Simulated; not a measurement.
The system is FeSb.

```
Sb Fe
1.0
     4.06000    0.00000    0.00000
    -2.03000    3.51606    0.00000
     0.00000    0.00000    5.13000
Sb Fe
2 2
Direct
  0.66667 0.33333 0.75000
  0.33333 0.66667 0.25000
  0.00000 0.00000 0.50000
  0.00000 0.00000 0.00000
```

Base run:

```yaml
Program: an electronic-structure code
Functional: BLYP
Potentials_or_basis: built-in PAW
Cutoff: "420 eV (not typed: the program's choice for these potentials)"
k_mesh: 8 × 8 × 5
Occupations: fermi-dirac, width 0.05 eV
Spin: collinear spin, ferromagnetic start
Starting_moments: "[0.0, 0.0, 3.0, 3.0] μB"
```

Its results: band gap on the k mesh none (metal or under the smearing width); pressure 2.0 GPa; net moment 2.61 μB per cell; site moments Sb -0.06; Fe +1.42 μB.

The run is repeated on the same cell with these changes: functional from BLYP to revPBE. What comes out?

Band gap on the k mesh none (metal or under the smearing width); pressure -1.6 GPa; net moment 3.07 μB per cell; site moments Sb -0.07; Fe +1.66 μB.

Caveats: spin-orbit coupling is left out, which moves the levels of the heavy elements; only a ferromagnetic start was run, and an antiferromagnetic order may lie lower in energy; the PAW data sets come from PBE, with cores solved anew for the run's functional, which leaves a small shift of forces and pressure.

Wall time of the runs with 4 atoms in the input: BLYP band structure, 7.2 s; revPBE band structure, 8.4 s. They ran on 2 threads of AMD EPYC 9R45 (Zen 5). Launch command: `dft run input.yaml --threads 2 --pin off --max-ram 5632MiB --backend cpu --events-out ev --progress --plain --runs-dir out`. The times give a sense of scale, and aren't a controlled comparison. The hosts were shared, and the program was a development build.
